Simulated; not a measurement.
Input, command and steps of a relaxation.

```yaml
crystal:
  lattice:
    - [3.5890020896, 0.0, 0.0]
    - [-1.7945010448, 3.1081669839, 0.0]
    - [0.0, 0.0, 4.911]
  atoms:
    - { symbol: Ca, position: [0.0, 0.0, 0.0] }
    - { symbol: H, position: [0.3333333333, 0.6666666667, 0.5744] }
    - { symbol: H, position: [0.6666666667, 0.3333333333, 0.4256] }
    - { symbol: O, position: [0.3333333333, 0.6666666667, 0.7663] }
    - { symbol: O, position: [0.6666666667, 0.3333333333, 0.2337] }
basis:
  ecutwfc: 420
kpoints:
  mp_grid: { grid: [6, 6, 4] }
hamiltonian:
  xc: pbe
scf:
  occupations: { method: gaussian, width: 0.1 }
  lower_state_search: "off"
output:
  forces: true
  stress: true
  eigenvalues: true
relax:
  adjacent_minimum: "off"
  f_tol: 0.04
  max_steps: 70
  cell: { stress_tol: 0.4 }
```

```bash
dft run input.yaml --threads 1 --pin off --max-ram 2560MiB --backend cpu --events-out ev --progress --plain --runs-dir out
```

Method: DFT PBE, scalar-relativistic, plane waves, PAW.

Of 5 frames 5 are shown, positions in Å and forces in eV/Å; the SCF threshold varies from step to step. Steps run on the plane waves of an earlier cell, with a Pulay correction in the pressure. The basis is chosen afresh for the last frame, the zero of the energies, and at times for earlier ones too; energy and pressure can step there, also at an unchanged geometry. Where two frames share a geometry here, they differ by under 2 meV/atom and 0.3 GPa. The end is built of layers, and without a dispersion correction their distances are poorly fixed.

```xyz
5
Lattice="3.5890 0.0000 0.0000 -1.7945 3.1082 0.0000 0.0000 0.0000 4.9110" Properties=species:S:1:pos:R:3:forces:R:3 pbc="T T T" step=1 free_energy_over_end_meV_per_atom=9.44 pressure_GPa=4.04
Ca    0.0000    0.0000    0.0000    0.0000    0.0000    0.0000
H     0.0000    2.0721    2.8209    0.0000    0.0000   -1.4748
H     1.7945    1.0361    2.0901    0.0000    0.0000    1.4748
O     0.0000    2.0721    3.7633    0.0000    0.0000    1.4345
O     1.7945    1.0361    1.1477    0.0000    0.0000   -1.4345
5
Lattice="3.6287 0.0000 0.0000 -1.8144 3.1426 0.0000 0.0000 0.0000 5.0006" Properties=species:S:1:pos:R:3:forces:R:3 pbc="T T T" step=2 free_energy_over_end_meV_per_atom=2.57 pressure_GPa=0.56
Ca    0.0000    0.0000    0.0000    0.0000    0.0000    0.0000
H     0.0000    2.0950    2.9041    0.0000    0.0000   -0.3669
H     1.8144    1.0475    2.0965    0.0000    0.0000    0.3669
O     0.0000    2.0950    3.8673    0.0000    0.0000    0.2989
O     1.8144    1.0475    1.1333    0.0000    0.0000   -0.2989
5
Lattice="3.6127 0.0000 0.0000 -1.8063 3.1287 0.0000 0.0000 0.0000 4.9862" Properties=species:S:1:pos:R:3:forces:R:3 pbc="T T T" step=3 free_energy_over_end_meV_per_atom=1.51 pressure_GPa=-0.26
Ca    0.0000    0.0000    0.0000    0.0000    0.0000    0.0000
H     0.0000    2.0858    2.8574    0.0000    0.0000    0.0328
H     1.8063    1.0429    2.1288    0.0000    0.0000   -0.0328
O     0.0000    2.0858    3.8287    0.0000    0.0000    0.0490
O     1.8063    1.0429    1.1575    0.0000    0.0000   -0.0490
5
Lattice="3.6178 0.0000 0.0000 -1.8089 3.1331 0.0000 0.0000 0.0000 4.9867" Properties=species:S:1:pos:R:3:forces:R:3 pbc="T T T" step=4 free_energy_over_end_meV_per_atom=1.43 pressure_GPa=-0.02
Ca    0.0000    0.0000    0.0000    0.0000    0.0000    0.0000
H     0.0000    2.0888    2.8706    0.0000    0.0000   -0.0036
H     1.8089    1.0444    2.1161    0.0000    0.0000    0.0036
O     0.0000    2.0888    3.8413    0.0000    0.0000    0.0052
O     1.8089    1.0444    1.1455    0.0000    0.0000   -0.0052
5
Lattice="3.6178 0.0000 0.0000 -1.8089 3.1331 0.0000 0.0000 0.0000 4.9867" Properties=species:S:1:pos:R:3:forces:R:3 pbc="T T T" step=5 free_energy_over_end_meV_per_atom=0.00 pressure_GPa=0.17
Ca    0.0000    0.0000    0.0000    0.0000    0.0000    0.0000
H     0.0000    2.0888    2.8706    0.0000    0.0000   -0.0010
H     1.8089    1.0444    2.1161    0.0000    0.0000    0.0010
O     0.0000    2.0888    3.8413    0.0000    0.0000    0.0030
O     1.8089    1.0444    1.1455    0.0000    0.0000   -0.0030
```

Time: 7.7 s on 1 thread of Arm Neoverse V1 (shared host), peak memory 0.31 GiB.

The k mesh is coarse.